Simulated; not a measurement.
## Deforming ScPt

```
CELL_PARAMETERS angstrom
3.28943 0.00000 0.00000
0.00000 3.28943 0.00000
0.00000 0.00000 3.28943
ATOMIC_POSITIONS crystal
Sc 0.50000 0.50000 0.50000
Pt 0.00000 0.00000 0.00000
```

Atoms are numbered in the order listed.

The cell is the one relaxed in the Materials Project (mp-892), not relaxed further here; entries there can be hypothetical.

Spin polarisation is left out, and whether a magnetic state lies lower isn't shown here.

Spin–orbit coupling is left out, though it moves levels of the heavy atoms by tenths of an eV or more.

Method: DFT, PBE, all-electron PAW with datasets made for the crystal, scalar-relativistic.

Numerical set-up: a Γ-centred 12×12×12 k mesh, Fermi–Dirac smearing of 0.08 eV, cutoff 260 eV (chosen by the program for this cell), no spin polarisation.

The unchanged cell is at 1.96 GPa.

In a metal, stresses and small energies carry noise from the k mesh.

x, y and z are the Cartesian axes of the cell as listed; fractional coordinates follow a strain, and an engineering shear is twice the off-diagonal strain component.

(1) One change gave: energy change +3 meV/atom; stress change (xx, yy, zz, yz, xz, xy) 0.11, 0.11, 0.11, 0.00, 0.00, 1.65 GPa, compression positive. Which change was it?
A. xy engineering shear strain of -3 %
B. z strained by -1 % at fixed volume
C. atom 2 (Pt) moved by (0.1155, 0.1155, 0.1155) Å

Results:

(1) A. For z strained by -1 % at fixed volume: energy change under 1 meV/atom; stress change (xx, yy, zz, yz, xz, xy) -0.20, -0.20, 0.35, 0.00, 0.00, 0.00 GPa, compression positive. For atom 2 (Pt) moved by (0.1155, 0.1155, 0.1155) Å: energy change +36 meV/atom; stress change (xx, yy, zz, yz, xz, xy) 1.69, 1.69, 1.69, 0.74, 0.74, 0.74 GPa, compression positive; change of the force on Pt2 (-0.433, -0.433, -0.433) eV/Å.

Timing: 4 timed runs behind this (inputs of 2 atoms) took 13 to 31 s of wall time each, on one thread of Intel Xeon 6975P-C (Granite Rapids), where recorded. Some hosts were shared, so the times are rough. The program was a development build.
